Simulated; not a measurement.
# TiS2 under changes of volume

One of the cells (19.139 Å³/atom); the others are scaled copies at fixed shape and fractional positions:

```
Ti S
1.0
     3.41200    0.00000    0.00000
    -1.70600    2.95488    0.00000
     0.00000    0.00000    5.69500
Ti S
1 2
Direct
  0.00000 0.00000 0.00000
  0.66667 0.33333 0.75000
  0.33333 0.66667 0.25000
```

```yaml
Program: an electronic-structure code
Functional: LDA
Potentials_or_basis: built-in PAW
Cutoff: "420 eV (not typed: the program's choice for these potentials)"
k_mesh: 9 × 9 × 5
Occupations: fermi-dirac, width 0.05 eV
Spin: no spin polarisation
```

```csv
volume (Å³/atom),energy over the lowest point (meV/atom),pressure (GPa),largest force (eV/Å)
17.991,0.00,-0.3,0.280
18.374,3.40,-2.5,0.025
18.756,11.83,-4.5,0.211
19.139,24.79,-6.3,0.430
19.522,41.81,-7.9,0.633
19.905,?,?,?
20.287,86.42,-10.7,0.997
```

Problem. What does the run at 19.905 Å³/atom give?

Solution. Energy over the lowest point 62.48 meV/atom; pressure -9.4 GPa; largest force 0.822 eV/Å.

Worked out: A Birch-Murnaghan fit of order 3 (a polynomial in V^(-2/3)) to the other rows has its minimum at 17.94 Å³/atom, just outside them, with B0 = V·E''(V) = 111 GPa and B' = 4.0 at fixed shape and positions, which overstates the stiffness. It gives 62.51 meV/atom at 19.905 Å³/atom, against the run's 62.48, and -dE/dV = -9.4 GPa, against -9.4.

Energies are extrapolated to zero smearing.

Caveats: the PAW data sets come from PBE, with cores solved anew for the run's functional, which leaves a small shift of forces and pressure.

Time and hardware: 7 timed runs behind this (LDA single point; inputs of 3 atoms) needed 0.48 to 0.69 s of wall time each (median 0.61 s), on 2 threads of AMD EPYC 9R45 (Zen 5). Launch command: `dft run input.yaml --threads 2 --pin off --max-ram 5632MiB --backend cpu --events-out ev --progress --plain --runs-dir out`. The hosts were shared, so the times are rough. The program was a development build.
